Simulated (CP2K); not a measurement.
Runs of CP2K 2026.2 on Os. It takes space group P6_3/mmc (No. 194, hexagonal). Conventional cell: a = 2.734 Å, b = 2.734 Å, c = 4.320 Å, α = 90.00°, β = 90.00°, γ = 120.00°. Os (site symmetry -6m2) is surrounded by 12 Os at 2.68 to 2.73 Å. 

| level | potentials or basis | smearing | EPS_DEFAULT | NGRIDS | basis sets | potentials | points a segment of the path (NPOINTS) | gap on the mesh (eV) | pressure (GPa) |
| --- | --- | --- | --- | --- | --- | --- | --- | --- | --- |
| PBE | POTENTIAL_UZH Os GTH-PBE-q16; TZVP-MOLOPT-PBE-GTH basis | fermi-dirac 0.0259 eV | 1.0E-9 | 5 | Os TZVP-MOLOPT-PBE-GTH-q16 | Os GTH-PBE-q16 of POTENTIAL_UZH | 10 | none | 6.8 |
| PBEsol | POTENTIAL_UZH Os GTH-PBE-q16; TZVP-MOLOPT-PBE-GTH basis | fermi-dirac 0.1 eV | 1.0E-9 | 5 | Os TZVP-MOLOPT-PBE-GTH-q16 | Os GTH-PBE-q16 of POTENTIAL_UZH | 8 | none | -2.9 |
| PBE | POTENTIAL_UZH Os GTH-PBE-q16; TZVP-MOLOPT-PBE-GTH basis | fermi-dirac 0.01 eV | 1.0E-9 | 4 | Os TZVP-MOLOPT-PBE-GTH-q16 | Os GTH-PBE-q16 of POTENTIAL_UZH | 8 | none | 6.8 |
| r2SCAN | POTENTIAL_UZH Os GTH-SCAN-q16; TZVP-MOLOPT-SCAN-GTH basis | fermi-dirac 0.0259 eV | 1.0E-10 | 5 | Os TZVP-MOLOPT-SCAN-GTH-q16 | Os GTH-SCAN-q16 of POTENTIAL_UZH | 8 | none | (a) |
| TB-mBJ | POTENTIAL_UZH Os GTH-PBE-q16; TZVP-MOLOPT-PBE-GTH basis | fermi-dirac 0.0259 eV | 1.0E-9 | 5 | Os TZVP-MOLOPT-PBE-GTH-q16 | Os GTH-PBE-q16 of POTENTIAL_UZH | 8 | none | - |
| LDA | GTH_POTENTIALS Os GTH-PADE-q16; TZVP-MOLOPT-PBE-GTH basis | fermi-dirac 0.05 eV | 1.0E-9 | 5 | Os TZVP-MOLOPT-PBE-GTH-q16 | Os GTH-PADE-q16 of GTH_POTENTIALS | 6 | none | -29.8 |

Alike in all rows: task band structure; no spin polarisation; cell as given; k mesh 11 × 11 × 6.

Question: Fill in the values left out.

Answer: (a) -1.8.

Caveats: spin-orbit coupling is left out, which moves the levels of the heavy elements; the basis of atomic orbitals isn't converged, which shifts pressures, moduli and gaps; the potentials were made for another functional, which shifts forces and pressure (some runs); this is a model potential without an energy functional, so only levels have meaning (some runs); the pressure on the cell as given is tens of GPa (some runs).

A k mesh can miss the band edges, and the runs leave out spin-orbit coupling on Os.

A gap of «none» marks a metal or a gap under the smearing width.

Wall times with 2 atoms in the input: PBE band structure (2 runs), 49 s each; PBEsol band structure, 49 s; LDA band structure, 52 s; TB-mBJ band structure, 98 s; r2SCAN band structure, 2 min. They ran on 2 threads of Arm Neoverse V2. Launch command: `OMP_NUM_THREADS=2 cp2k.psmp -i os_bands.inp -o os_bands.out`. The times give a sense of scale, and aren't a controlled comparison. The hosts were shared, so the times are rough.
